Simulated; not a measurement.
# Ni₃Ge: energy along a strain

Ni₃Ge, Pm-3m, a = 3.525 Å. The structure is a Materials Project entry; whether it is the stable form wasn't checked. The program: PBEsol, PAW, 420 eV, Γ-centred 14×14×14 mesh on 4 atoms, Gaussian smearing 0.15 eV; no spin polarisation. Cell vectors (Å): 3.525 0.000 0.000; 0.000 3.525 0.000; 0.000 0.000 3.525. The cell is strained by x per cent times the pattern (1 0 0 0 0 0) in the order xx yy zz yz xz xy (engineering shears), with fractional coordinates held. y is the free energy over the start, V0 = 10.949 Å³/atom.

```
x (%) y (meV/atom)
-4.00         18.75
-3.00         10.38
-2.00          4.54
-1.00          1.12
 0.00          0.00
 1.00          1.06
 2.00          4.18
 3.00             ?
 3.50         12.50
 4.00         16.19
```

Q: Fit y = c2 x² + c3 x³ to the other rows, get the stiffness along the pattern, and predict the missing energy.

A: Least squares on the rows shown. y = 1.0917 x² − 0.020130 x³. The clamped-ion stiffness p·C·p = 2 × 10.92 eV × 160.2 / 10.949 Å³ = 319 GPa, which is C11 in these axes. At x = 3.00 the fit asked for gives 9.28 meV/atom. The run gave 9.26 meV/atom, so the fit is 0.02 meV/atom too high, within twice the rms miss on the fitted rows (0.01 meV/atom).

Cost: 10 runs of about 4.4 core-minutes in all, on Oxide Virtual Turin-like Processor (Zen 5) (shared hosts).